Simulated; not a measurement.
Squeezing YAs

```
CELL_PARAMETERS angstrom
0.00000 2.91294 2.91294
2.91294 0.00000 2.91294
2.91294 2.91294 0.00000
ATOMIC_POSITIONS crystal
Y 0.00000 0.00000 0.00000
As 0.50000 0.50000 0.50000
```

The base volume is that of a database entry, so it needn't be at zero pressure; the structure needn't be the stable phase, at rest or compressed.

Its volume is scaled at fixed shape and fractional positions.

Level of theory: DFT with PBE, scalar-relativistic, in the program; a Γ-centred 11×11×11 k mesh, Fermi–Dirac smearing of 0.05 eV, no spin polarisation. LAPW: all electrons, basis error target 1 meV/atom; PAW: frozen-core files, cutoff 420 eV.

Energies are extrapolated to zero smearing and count from the unscaled cell; pressure is positive in compression; gaps take the mesh and a band path. No temperature or zero-point motion is included.

```
V/V0  V (Å³/atom)  P LAPW (GPa)  ΔE LAPW (eV/atom)  P PAW − LAPW (GPa)  ΔE PAW − LAPW (meV/atom)
1.00        24.72         -0.02              0.000                0.00                       0.0
0.90        22.25          9.86              0.070                0.00                       0.0
0.55        13.59         144.3              3.083               -0.03                       0.1
0.50        12.36             ?              4.396               -0.06                      -0.2
```

(1) What belongs in the row "0.50", column "P LAPW (GPa)"?

(2) From the table, what is the rise of the enthalpy H = E + pV up to the last row, and how stiff is the crystal between the last two rows?

(3) How do the Löwdin populations by LAPW change from the unscaled cell to the last row?

Results:

(1) 199.7.

(2) ΔH = 4.396 eV + (199.7 GPa × 12.36 Å³ + 0.02 GPa × 24.72 Å³) × 0.006242 eV/(GPa·Å³) = 19.80 eV/atom, of which pV makes 78 %. The mean bulk modulus there is −ΔP/Δln V = 581 GPa.

(3) Y 4s 1.97 → 1.87, Y 5s 0.45 → 0.40, Y 4p 5.99 → 5.89, Y 4d 2.02 → 3.44, As 4s 1.56 → 1.24, As 4p 3.99 → 3.18 electrons an atom. These are projections on the shells that the free atoms fill; 0.04 e a cell lies outside them at the start and 0.05 e at the end.

Cost: 8 timed runs behind this (inputs of 2 atoms) needed 3.9 to 19 s of wall time each (median 12 s), on one thread of Arm Neoverse V1. Launch command: `dft run input.yaml --threads 1 --pin off --max-ram 2048MiB --backend cpu --events-out ev --progress --plain --runs-dir out`. The hosts were shared, so the times are rough. The program was a development build.
